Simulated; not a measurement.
LaMg2Pd with scf.occupations.width, scf.occupations.method, basis.ecutwfc, scf.convergence.dr2_threshold changed

All numbers are calculated (PBE, no spin polarisation, no spin-orbit coupling; PAW set soft_2, 420 eV, k-mesh 3×3×2 shifted by half a step), not measured. These are the settings of the reference run.

Cell:

```
cell
1.0
     8.7169    0.0000    0.0000
    -4.3584    0.0000   -8.3485
     0.0000   10.5379    0.0000
La Mg Pd
8 16 8
Direct
  0.8750 0.2500 0.0609
  0.1250 0.2500 0.5609
  0.3750 0.2500 0.0609
  0.6250 0.2500 0.5609
  0.1250 0.7500 0.9391
  0.3750 0.7500 0.4391
  0.6250 0.7500 0.9391
  0.8750 0.7500 0.4391
  0.7773 0.0546 0.3473
  0.0273 0.0546 0.8473
  0.2773 0.0546 0.3473
  0.5273 0.0546 0.8473
  0.2227 0.9454 0.6527
  0.4727 0.9454 0.1527
  0.7227 0.9454 0.6527
  0.9727 0.9454 0.1527
  0.0273 0.5546 0.6527
  0.2773 0.5546 0.1527
  0.5273 0.5546 0.6527
  0.7773 0.5546 0.1527
  0.9727 0.4454 0.3473
  0.2227 0.4454 0.8473
  0.4727 0.4454 0.3473
  0.7227 0.4454 0.8473
  0.8750 0.2500 0.7765
  0.1250 0.2500 0.2765
  0.3750 0.2500 0.7765
  0.6250 0.2500 0.2765
  0.1250 0.7500 0.2235
  0.3750 0.7500 0.7235
  0.6250 0.7500 0.2235
  0.8750 0.7500 0.7235
```

The reference run of this cell is solved again as a single point with these keys changed:

| key | reference run | changed run |
| --- | --- | --- |
| scf.occupations.width | 0.05 | not typed |
| scf.occupations.method | gaussian | tetrahedron |
| basis.ecutwfc | 420 | 500 eV |
| scf.convergence.dr2_threshold | not typed | 1e-05 |

Q: How does the changed run end?

A: 

```
                                    quantity  reference run  changed run
energy, changed less reference (meV an atom)              0         -0.5
                              pressure (GPa)            0.0          0.0
                        largest force (eV/Å)           0.05         0.05
                        gap on the mesh (eV)           0.00         0.00
```

The results hardly move, so these settings together matter little here. It took 6 iterations from the trained starting density.

Caveats: a single point, atoms not relaxed again; the program warns that forces and stress by tetrahedra needn't match the slope of the energy.

Cost: 3 timed runs behind this (inputs of 8 to 32 atoms) needed 8.1 to 24 s of wall time each, on 8 threads of Arm Neoverse V1. Among them: PBE single point (32 atoms), 8.1 s; PBE cell relaxation (8 atoms), 24 s. Launch command: `dft run input.yaml --threads 8 --pin off --max-ram 14336MiB --backend cpu --events-out ev --progress --plain --runs-dir out`. This isn't a like-for-like benchmark. The hosts were shared with other jobs. The program was a development build.
